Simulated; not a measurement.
## SrGaGeH: what symmetry allows forces and stress to be

```
CELL_PARAMETERS angstrom
4.21919 0.00000 0.00000
-2.10959 3.65392 0.00000
0.00000 0.00000 5.26382
ATOMIC_POSITIONS crystal
Sr 0.00000 0.00000 0.00829
Ga 0.66667 0.33333 0.55008
Ge 0.33333 0.66667 0.45515
H 0.66667 0.33333 0.89077
```

The calculation used an electronic-structure code, DFT PBE, scalar-relativistic, plane waves, PAW.

Cutoff 420 eV; k points 12×12×8 on the computed 4-atom cell (Γ-centred); Gaussian smearing, width 0.05 eV; no spin polarisation.

This distorted cell has space group P3m1, with 6 operations.

Problem. Without a calculation: in which directions can each atom feel a force?

Solution. A force must be left unchanged by every operation that keeps its atom in place, so it lies in the space that those operations leave fixed. Atoms that the group maps onto each other feel forces of one size.
```csv
atom,site symmetry,operations at the site,equivalent to atom,allowed force (Cartesian)
Sr1,3m.,6,1,"along (0.00, 0.00, 1.00)"
Ga2,3m.,6,2,"along (0.00, 0.00, 1.00)"
Ge3,3m.,6,3,"along (0.00, 0.00, 1.00)"
H4,3m.,6,4,"along (0.00, 0.00, 1.00)"
```

That leaves 4 independent force components of 12, tied by 1 condition that the forces sum to zero, so 3 remain. A relaxation in this cell that keeps the symmetry moves the atoms in these directions alone.

Problem. And the stress tensor?

Solution. It must be invariant under the point group, which leaves 2 independent components: yz, xz, xy vanish; xx = yy.

Problem. Do the computed values obey this?

Solution. Yes. Forces (eV/Å):
```
Sr1  0.000  0.000 -0.094
Ga2  0.000  0.000  0.306
Ge3  0.000  0.000 -0.357
H4   0.000  0.000  0.145
```

Stress (GPa, compression positive, xx yy zz yz xz xy): 0.55 0.55 -2.24 0.00 0.00 0.00. The program imposes the same operations on density, forces and stress, so this confirms the analysis and is no independent test of the calculation.

Timing: the PBE single point behind this (4 atoms in its input) took 63 s of wall time on one thread (processor not recorded). Launch command: `dft run input.yaml --threads 1 --pin off --max-ram 1331MiB --backend cpu --events-out ev --progress --plain --runs-dir out`. The program was a development build.
